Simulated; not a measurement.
YSn3:

```
CELL_PARAMETERS angstrom
4.70033 0.00000 0.00000
0.00000 4.70033 0.00000
0.00000 0.00000 4.70033
ATOMIC_POSITIONS crystal
Sn 0.00000 0.50000 0.50000
Sn 0.50000 0.00000 0.50000
Sn 0.50000 0.50000 0.00000
Y 0.00000 0.00000 0.00000
```

The cell is a database's computed one.

Program: an electronic-structure code. Alike in all runs: task band structure; potentials or basis all-electron LAPW, scalar-relativistic; no spin polarisation; cell as given; k mesh 6 × 6 × 6; cutoff (eV) 152; smearing fermi-dirac 0.05 eV; basis error allowed 0.002 eV/atom.

**Question.** Order these runs on this cell by their pressure, lowest first.
A. level PBEsol
B. level r2SCAN
C. level LDA

**Answer.** C (-3.7 GPa), A (-1.9 GPa), B (0.0 GPa).

Cost: 3 timed runs behind this (inputs of 4 atoms) took 26 to 33 s of wall time each, on 2 threads of Intel Xeon at 2.5 GHz (Skylake/Cascade Lake). The hosts were shared, so the times are rough. The program was a development build.
